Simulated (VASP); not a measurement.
# CsH (Fm-3m) in VASP: notebook

One crystal, CsH, is run at these levels: PBE; tasks: single point.

Program: VASP 6.6.1. These are calculated values, not measurements. Logs are shortened: lines on timing, memory, paths and dates and some standing lists are left out, and cuts for length are marked.

### Step 1. The undisturbed crystal

Symmetry: Fm-3m, No. 225, cubic system. The conventional cell has a = 6.376 Å, b = 6.376 Å, c = 6.376 Å, α = 90.00°, β = 90.00°, γ = 90.00°. Around Cs (site symmetry m-3m) lie 6 H at 3.19 Å. H (site symmetry m-3m) has 6 Cs at 3.19 Å as nearest neighbours.

### Step 2. Single point, PBE (volume scaled by 0.9405)

INCAR

```
PREC = Accurate ; ENCUT = 520
EDIFF = 1E-6 ; ISMEAR = -1
SIGMA = 0.02 ; LREAL = F
LASPH = T ; NELM = 80
ALGO = Normal ; ISIF = 2
LWAVE = F ; LCHARG = F
GGA = PE ; NBANDS = 12
```

KPOINTS

```
regular mesh
0
Gamma
  8 8 8
```

POSCAR

```
CsH
1.0
    0.0000000000      3.1234741258      3.1234741258
    3.1234741258      0.0000000000      3.1234741258
    3.1234741258      3.1234741258      0.0000000000
Cs H
1 1
Direct
    0.0000000000      0.0000000000      0.0000000000
    0.5000000000      0.5000000000      0.5000000000
```

Potentials or basis: VASP PAW PBE potentials, release 64 (Cs_sv, H).

On the command line:

```
$ cat potpaw_PBE.64/Cs_sv/POTCAR potpaw_PBE.64/H/POTCAR > POTCAR
$ mpirun -np 1 vasp_std > vasp.out
```

OUTCAR:

```text
PREC = Accurate
   ENCUT = 520
   EDIFF = 1E-6
   ISMEAR = -1
   LREAL = F
   LASPH = T
   NELM = 80
   ISIF = 2
   GGA = PE

 ion  position               nearest neighbor table
   1  0.000  0.000  0.000-
   2  0.500  0.500  0.500-

  LATTYP: Found a face centered cubic cell.
 ALAT       =     6.2469482516

  Lattice vectors:

 A1 = (   0.0000000000,   3.1234741258,   3.1234741258)
 A2 = (   3.1234741258,   0.0000000000,   3.1234741258)
 A3 = (   3.1234741258,   3.1234741258,   0.0000000000)

Analysis of symmetry for initial positions (statically):
=====================================================================
 Subroutine PRICEL returns:
 Original cell was already a primitive cell.

 Routine SETGRP: Setting up the symmetry group for a
 face centered cubic supercell.

 Subroutine GETGRP returns: Found 48 space group operations
 (whereof 48 operations were pure point group operations)
 out of a pool of 48 trial point group operations.

The static configuration has the point symmetry O_h .

Analysis of symmetry for dynamics (positions and initial velocities):
=====================================================================
 Subroutine PRICEL returns:
 Original cell was already a primitive cell.

 Routine SETGRP: Setting up the symmetry group for a
 face centered cubic supercell.

 Subroutine GETGRP returns: Found 48 space group operations
 (whereof 48 operations were pure point group operations)
 out of a pool of 48 trial point group operations.

The dynamic configuration has the point symmetry O_h .

 Subroutine INISYM returns: Found 48 space group operations
 (whereof 48 operations are pure point group operations),
 and found     1 'primitive' translations

----------------------------------------------------------------------------------------

                                     Primitive cell

  volume of cell :      60.9458

  direct lattice vectors                    reciprocal lattice vectors
     0.000000000  3.123474126  3.123474126    -0.160078163  0.160078163  0.160078163
     3.123474126  0.000000000  3.123474126     0.160078163 -0.160078163  0.160078163
     3.123474126  3.123474126  0.000000000     0.160078163  0.160078163 -0.160078163

  length of vectors
     4.417259470  4.417259470  4.417259470     0.277263511  0.277263511  0.277263511

  position of ions in fractional coordinates (direct lattice)
     0.000000000  0.000000000  0.000000000
     0.500000000  0.500000000  0.500000000

  ion indices of the primitive-cell ions
   primitive index   ion index
                 1           1
                 2           2

----------------------------------------------------------------------------------------

 KPOINTS: regular mesh

Automatic generation of k-mesh.
 Grid dimensions read from file:
 generate k-points for:    8    8    8

 Generating k-lattice:

  Cartesian coordinates                     Fractional coordinates (reciprocal lattice)
    -0.020009770  0.020009770  0.020009770     0.125000000  0.000000000  0.000000000
     0.020009770 -0.020009770  0.020009770     0.000000000  0.125000000  0.000000000
     0.020009770  0.020009770 -0.020009770     0.000000000  0.000000000  0.125000000

  Length of vectors
     0.034657939  0.034657939  0.034657939

  Shift w.r.t. Gamma in fractional coordinates (k-lattice)
     0.000000000  0.000000000  0.000000000

 Subroutine IBZKPT returns following result:
 ===========================================

 Found     29 irreducible k-points:

 Following reciprocal coordinates:
            Coordinates               Weight
  0.000000  0.000000  0.000000      1.000000
  0.125000  0.000000  0.000000      8.000000
  0.250000  0.000000  0.000000      8.000000
  0.375000  0.000000  0.000000      8.000000
  0.500000  0.000000  0.000000      4.000000
  0.125000  0.125000  0.000000      6.000000
[... 16 lines left out ...]
  0.500000  0.250000  0.125000     48.000000
 -0.375000  0.250000  0.125000     24.000000
 [... further k-points ...]
   k-points           NKPTS =     29   k-points in BZ     NKDIM =     29   number of bands    NBANDS=     12
   number of dos      NEDOS =    301   number of ions     NIONS =      2
   total plane-waves  NPLWV =  46656
   dimension x,y,z NGX =    36 NGY =   36 NGZ =   36
   dimension x,y,z NGXF=    72 NGYF=   72 NGZF=   72
   ions per type =               1   1
   NGX,Y,Z   is equivalent  to a cutoff of  13.55, 13.55, 13.55 a.u.
   NGXF,Y,Z  is equivalent  to a cutoff of  27.10, 27.10, 27.10 a.u.
 SYSTEM =  unknown system
   PREC   = accura    normal or accurate (medium, high low for compatibility)
   ISTART =      0    job   : 0-new  1-cont  2-samecut
   ICHARG =      2    charge: 1-file 2-atom 10-const
   ISPIN  =      1    spin polarized calculation?
   LNONCOLLINEAR =      F non collinear calculations
   LSORBIT =      F    spin-orbit coupling
   LASPH  =      T    aspherical Exc in radial PAW
   ENCUT  =  520.0 eV  38.22 Ry    6.18 a.u.   8.21  8.21  8.21*2*pi/ulx,y,z
   NELM   =     80;   NELMIN=  2; NELMDL= -5     # of ELM steps
   EDIFF  = 0.1E-05   stopping-criterion for ELM
   LREAL  =      F    real-space projection
   EDIFFG = 0.1E-04   stopping-criterion for IOM
   NSW    =      0    number of steps for IOM
   IBRION =     -1    ionic relax: 0-MD 1-quasi-New 2-CG
   NFREE  =      0    steps in history (QN), initial steepest desc. (CG)
   ISIF   =      2    stress and relaxation
   ISYM   =      2    0-nonsym 1-usesym 2-fastsym
   POTIM  = 0.5000    time-step for ionic-motion
   TEBEG  =    0.0;   TEEND  =   0.0 temperature during run
   PSTRESS=    0.0 pullay stress
   NELECT =      10.0000    total number of electrons
   NUPDOWN=      -1.0000    fix difference up-down
   EMIN   =  10.00;   EMAX   =-10.00  energy-range for DOS
   EFERMI =   0.00;   METHOD = LEGACY
   ISMEAR =    -1;   SIGMA  =   0.02  broadening in eV -4-tet -1-fermi 0-gaus
   EFERMI_NEDOS =   21; number of points for ismear=-14 and -15
   IALGO  =     38    algorithm
   IMIX   =      4    mixing-type and parameters
     AMIX     =   0.40;   BMIX     =  1.00
     AMIX_MAG =   1.60;   BMIX_MAG =  1.00
  volume/ion in A,a.u.               =      30.47       205.64
  Fermi-wavevector in a.u.,A,eV,Ry     =   0.896245  1.693658 10.928958  0.803256
  Thomas-Fermi vector in A             =   2.018679
   LORBIT       =      0    0 simple, 1 ext, 2 COOP (PROOUT), +10 PAW based schemes
   GGA     = PE    functional components
   LHFCALC =     F    Hartree Fock is set to
   AEXX    =    0.0000 exact exchange contribution
   IVDW    =     0    specifies the selected vdW correction
   LEPSILON=     F    determine dielectric tensor
   LRPA    =     F    only Hartree local field effects (RPA)
 non-spin polarized calculation
  energy-cutoff  :      520.00
  volume of cell :       60.95
 maximum number of plane-waves:      1676
 NGX is ok and might be reduce to    36
   NGX = 17   NGY = 17   NGZ = 17

 number of electron      10.0000000 magnetization

 Free energy of the ion-electron system (eV)
  ---------------------------------------------------
  ext. energy  EPLUGINS =         0.00000000
  ---------------------------------------------------
  free energy    TOTEN  =        -4.53395998 eV

  energy without entropy =       -4.53395998  energy(sigma->0) =       -4.53395998

 E-fermi :   0.8598     XC(G=0):  -7.4430

 val. band max:        0.4097124172   @ k =   0.5000   0.0000   0.0000
 cond. band min:       2.6457251318   @ k =   0.5000   0.0000   0.0000
 fundamental gap:      2.2360127146
 Fermi energy:         0.8597934990

 k-point     1 :       0.0000    0.0000    0.0000
  band No.  band energies     occupation
      1     -21.0532      2.00000
      2      -7.4485      2.00000
      3      -7.4485      2.00000
      4      -7.4485      2.00000
      5      -1.4231      2.00000
      6       5.6297      0.00000
      7       5.6297      0.00000
      8       5.6297      0.00000
      9       6.5132      0.00000
     10       7.4978      0.00000
     11       7.4978      0.00000
     12       9.5010      0.00000

 k-point     2 :       0.1250    0.0000    0.0000
  band No.  band energies     occupation
      1     -21.0390      2.00000
      2      -7.6165      2.00000
      3      -7.4648      2.00000
      4      -7.4648      2.00000
      5      -1.1632      2.00000
      6       5.1369      0.00000
      7       5.7515      0.00000
      8       5.7515      0.00000
      9       6.3125      0.00000
     10       7.1587      0.00000
     11       7.1587      0.00000
     12      10.1884      0.00000

 k-point     3 :       0.2500    0.0000    0.0000
  band No.  band energies     occupation
      1     -21.0044      2.00000
      2      -7.9826      2.00000
      3      -7.5034      2.00000
      4      -7.5034      2.00000
      5      -0.5515      2.00000
      6       4.0386      0.00000
      7       5.6731      0.00000
      8       5.6731      0.00000
      9       6.5119      0.00000
     10       7.2464      0.00000
     11       7.2464      0.00000
     12      11.7147      0.00000

 k-point     4 :       0.3750    0.0000    0.0000
  band No.  band energies     occupation
      1     -20.9692      2.00000
      2      -8.3074      2.00000
      3      -7.5413      2.00000
      4      -7.5413      2.00000
      5       0.0937      2.00000
      6       3.0708      0.00000
      7       5.3144      0.00000
      8       5.3144      0.00000
      9       7.2886      0.00000
     10       8.1883      0.00000
     11       8.1883      0.00000
     12      11.7532      0.00000

 k-point     5 :       0.5000    0.0000    0.0000
  band No.  band energies     occupation
      1     -20.9545      2.00000
      2      -8.4327      2.00000
      3      -7.5568      2.00000
      4      -7.5568      2.00000
      5       0.4097      2.00000
      6       2.6457      0.00000
      7       5.1626      0.00000
      8       5.1626      0.00000
      9       8.0413      0.00000
     10       8.9209      0.00000
     11       8.9209      0.00000
     12      10.4853      0.00000
[... 228 lines left out ...]
      1     -20.9232      2.00000
      2      -8.2822      2.00000
      3      -7.7663      2.00000
      4      -7.7663      2.00000
      5      -0.9209      2.00000
      6       3.4795      0.00000
      7       6.3614      0.00000
      8       8.6737      0.00000
      9       9.0117      0.00000
     10       9.0527      0.00000
     11       9.0527      0.00000
     12       9.4857      0.00000

 k-point    22 :       0.3750    0.2500    0.1250
  band No.  band energies     occupation
      1     -20.9786      2.00000
      2      -8.0519      2.00000
      3      -7.6777      2.00000
      4      -7.5588      2.00000
      5      -0.4015      2.00000
      6       4.3040      0.00000
      7       4.3977      0.00000
      8       6.1929      0.00000
      9       6.6773      0.00000
     10       7.8376      0.00000
     11       8.5786      0.00000
     12      11.4754      0.00000

 k-point    23 :       0.5000    0.2500    0.1250
  band No.  band energies     occupation
      1     -20.9504      2.00000
      2      -8.2167      2.00000
      3      -7.7766      2.00000
      4      -7.6104      2.00000
      5      -0.1452      2.00000
      6       3.7113      0.00000
      7       4.7022      0.00000
      8       5.9482      0.00000
      9       7.3760      0.00000
     10       8.4022      0.00000
     11       9.4838      0.00000
     12      10.6591      0.00000

 k-point    24 :      -0.3750    0.2500    0.1250
  band No.  band energies     occupation
      1     -20.9386      2.00000
      2      -8.2854      2.00000
      3      -7.8066      2.00000
      4      -7.6392      2.00000
      5      -0.0480      2.00000
      6       3.4781      0.00000
      7       4.9853      0.00000
      8       5.8419      0.00000
      9       8.0104      0.00000
     10       8.2168      0.00000
     11       9.8103      0.00000
     12      10.0788      0.00000

 [... further k-points ...]

------------------------ aborting loop because EDIFF is reached ----------------------------------------

  FORCE on cell =-STRESS in cart. coord.  units (eV):
  Direction    XX          YY          ZZ          XY          YZ          ZX
  --------------------------------------------------------------------------------------
  -------------------------------------------------------------------------------------
  Total        0.3733590      0.3733590      0.3733590      0.0000000     -0.0000000      0.0000000
  in kB        9.8150727      9.8150727      9.8150727      0.0000000     -0.0000000      0.0000000
  external PRESSURE =       9.8150727 kB  Pullay stress =       0.0000000 kB

 VOLUME and BASIS-vectors are now :
 -----------------------------------------------------------------------------
  energy-cutoff  :      520.00
  volume of cell :       60.95
      direct lattice vectors                 reciprocal lattice vectors
     0.000000000  3.123474126  3.123474126    -0.160078163  0.160078163  0.160078163
     3.123474126  0.000000000  3.123474126     0.160078163 -0.160078163  0.160078163
     3.123474126  3.123474126  0.000000000     0.160078163  0.160078163 -0.160078163

 POSITION                                       TOTAL-FORCE (eV/Angst)
 -----------------------------------------------------------------------------------
      0.00000      0.00000      0.00000         0.000000      0.000000      0.000000
      3.12347      3.12347      3.12347         0.000000      0.000000      0.000000
 -----------------------------------------------------------------------------------
    total drift:                               -0.000000      0.000000      0.000000

  FREE ENERGIE OF THE ION-ELECTRON SYSTEM (eV)
  ---------------------------------------------------
  free  energy   TOTEN  =        -4.5339599772 eV

  energy  without entropy=       -4.5339599772  energy(sigma->0) =       -4.53395998
```

It took 23 s on 1 thread of Intel Xeon Platinum 8259CL at 2.50GHz (Skylake/Cascade Lake), shared host; peak memory 0.2 GiB.

Results:

```yaml
Free_energy: -4.5340 eV
Pressure: 1.0 GPa
Band_gap_on_the_k_mesh: 2.24 eV, direct
```

Caveat: spin-orbit coupling is left out, which moves the levels of the heavy elements. A k mesh can miss the band edges.

### Step 3. Single point, PBE (volume scaled by 1.06)

INCAR

```
SYSTEM = CsH
  PREC = Accurate
  ENCUT = 520
  EDIFF = 1E-6
  ISMEAR = -1
  SIGMA = 0.02
  LREAL = .False.
  LASPH = .True.
  NELM = 100
  ALGO = Normal
  ISIF = 2
  LWAVE = .False.
  LCHARG = .True.
  GGA = PE
  LELF = .True.
  LVHAR = .True.
  NBANDS = 12
```

KPOINTS

```
Automatic mesh
0
Gamma
  8 8 8
  0 0 0
```

POSCAR

```
CsH
1.0
    0.0000000000      3.2505256779      3.2505256779
    3.2505256779      0.0000000000      3.2505256779
    3.2505256779      3.2505256779      0.0000000000
Cs H
1 1
Direct
    0.0000000000      0.0000000000      0.0000000000
    0.5000000000      0.5000000000      0.5000000000
```

Potentials or basis: VASP PAW PBE potentials, release 64 (Cs_sv, H).

On the command line:

```
$ cat potpaw_PBE.64/Cs_sv/POTCAR potpaw_PBE.64/H/POTCAR > POTCAR
$ mpirun -np 1 vasp_std > vasp.out
```

Run time: 24 s. Hardware: 1 thread of Intel Xeon Platinum 8259CL at 2.50GHz (Skylake/Cascade Lake), shared host; peak memory 0.2 GiB.

It converged, with:

```yaml
Free_energy: -4.5504 eV
Pressure: -0.3 GPa
Band_gap_on_the_k_mesh: 2.37 eV, direct
```

Levels at points of the mesh, in eV from the valence-band top:
| k point | band 3 | band 4 | band 5 | band 6 | band 7 | band 8 |
| --- | --- | --- | --- | --- | --- | --- |
| (0.00, 0.00, 0.00) | -7.94 | -7.94 | -1.58 | 5.22 | 5.22 | 5.22 |
| (0.50, 0.00, 0.00) | -8.02 | -8.02 | 0.00 | 2.37 | 4.80 | 4.80 |
| (0.50, 0.50, 0.00) | -8.17 | -8.17 | -1.00 | 3.30 | 5.49 | 7.71 |

Caveat: spin-orbit coupling is left out, which moves the levels of the heavy elements. A k mesh can miss the band edges.
